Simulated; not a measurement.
A first try at a convergence test of the plane-wave cutoff of In, space group R-3m, using the DFT code, driven from Python.

`in_ecut.py`
```python
import dft
from ase import Atoms

atoms = Atoms(
    ["In", "In", "In"],
    scaled_positions=[
        (0.0, 0.0, 0.0),
        (0.778012, 0.778012, 0.778012),
        (0.221988, 0.221988, 0.221988),
    ],
    cell=[
        (0.883572, 0.51013, 4.34339),
        (-0.883572, 0.51013, 4.34339),
        (0.0, -1.020261, 4.34339),
    ],
    pbc=True,
)
xtal = dft.Crystal.from_ase(atoms)

setup = (
    xtal.calculation()
    .functional("r2SCAN")
    .kpoints(18, 18, 18)
    .occupations(dft.OccupationsMethod.COLD, width=0.1)
    .scf(max_iterations=85)
)

rows = []
for value in [250, 300, 350, 400, 450]:
    data = setup.basis(value).run().report
    rows.append((value, data["free_energy_ev"] / len(data["lattice"]["sites"]), data["n_iterations"], data["n_pw"]))

print(" cutoff (eV)   F/atom (eV)    iterations   plane waves")
for row in rows:
    print(f"{str(row[0]):>12s}  {row[1]:12.5f}  {row[2]:12d}  {row[3]:12d}")

for row in rows[:-1]:
    shift = 1000 * (row[1] - rows[-1][1])
    print(f"{row[0]}: {shift:+.2f} meV/atom" + ("  (within 5 meV)" if abs(shift) < 5 else ""))
```

```console
$ python in_ecut.py
DeckWarning: basis.ecutwfc = 250 eV is below the records' recommended 500 eV, and the density's cutoff is lower with it unless basis.ecutrho_ratio is high enough to keep the records' density cutoff: compare with a run at a higher cutoff
DeckWarning: basis.ecutwfc = 300 eV is below the records' recommended 500 eV, and the density's cutoff is lower with it unless basis.ecutrho_ratio is high enough to keep the records' density cutoff: compare with a run at a higher cutoff
DeckWarning: basis.ecutwfc = 350 eV is below the records' recommended 500 eV, and the density's cutoff is lower with it unless basis.ecutrho_ratio is high enough to keep the records' density cutoff: compare with a run at a higher cutoff
DeckWarning: basis.ecutwfc = 400 eV is below the records' recommended 500 eV, and the density's cutoff is lower with it unless basis.ecutrho_ratio is high enough to keep the records' density cutoff: compare with a run at a higher cutoff
DeckWarning: basis.ecutwfc = 450 eV is below the records' recommended 500 eV, and the density's cutoff is lower with it unless basis.ecutrho_ratio is high enough to keep the records' density cutoff: compare with a run at a higher cutoff
 cutoff (eV)   F/atom (eV)    iterations   plane waves
         250   -5517.16825            11           101
         300   -5517.77566            12           145
         350   -5518.03688            12           181
         400   -5518.20717            12           207
         450   -5518.34667            12           225
250: +1178.42 meV/atom
300: +571.01 meV/atom
350: +309.79 meV/atom
400: +139.51 meV/atom
```
(Warnings from the package without file and line.)

The script ran to its end, but the result can't be trusted. Why?

The fault: the cell is far too small. The correction:

```diff
--- before
+++ after
@@ -11,5 +11,5 @@
     cell=[
-        (0.883572, 0.51013, 4.34339),
-        (-0.883572, 0.51013, 4.34339),
-        (0.0, -1.020261, 4.34339),
+        (1.669637, 0.963965, 8.207463),
+        (-1.669637, 0.963965, 8.207463),
+        (0.0, -1.927931, 8.207463),
     ],
@@ -22,3 +22,3 @@
     .functional("r2SCAN")
-    .kpoints(18, 18, 18)
+    .kpoints(10, 10, 10)
     .occupations(dft.OccupationsMethod.COLD, width=0.1)
```

After the fix:

```console
$ python in_ecut.py
DeckWarning: basis.ecutwfc = 250 eV is below the records' recommended 500 eV, and the density's cutoff is lower with it unless basis.ecutrho_ratio is high enough to keep the records' density cutoff: compare with a run at a higher cutoff
DeckWarning: basis.ecutwfc = 300 eV is below the records' recommended 500 eV, and the density's cutoff is lower with it unless basis.ecutrho_ratio is high enough to keep the records' density cutoff: compare with a run at a higher cutoff
DeckWarning: basis.ecutwfc = 350 eV is below the records' recommended 500 eV, and the density's cutoff is lower with it unless basis.ecutrho_ratio is high enough to keep the records' density cutoff: compare with a run at a higher cutoff
DeckWarning: basis.ecutwfc = 400 eV is below the records' recommended 500 eV, and the density's cutoff is lower with it unless basis.ecutrho_ratio is high enough to keep the records' density cutoff: compare with a run at a higher cutoff
DeckWarning: basis.ecutwfc = 450 eV is below the records' recommended 500 eV, and the density's cutoff is lower with it unless basis.ecutrho_ratio is high enough to keep the records' density cutoff: compare with a run at a higher cutoff
 cutoff (eV)   F/atom (eV)    iterations   plane waves
         250   -5610.86358             8           735
         300   -5611.74206             7           947
         350   -5611.81060             7          1159
         400   -5611.81258             7          1473
         450   -5611.81462             7          1715
250: +951.04 meV/atom
300: +72.57 meV/atom
350: +4.02 meV/atom  (within 5 meV)
400: +2.04 meV/atom  (within 5 meV)
```
(Warnings from the package without file and line.)

Reading the output:
- For a metal this k-point mesh is coarse: on a finer one energies can move by several to tens of meV an atom and pressures by half a GPa or more, differences at one mesh by less.
- This isn't the structure that In takes at ambient conditions.
- Shifts are counted from the last row, which is itself no proven limit.
- Run time: 61 s on 1 thread of Arm Neoverse V2, with other jobs on the host, peak memory 0.61 GiB.
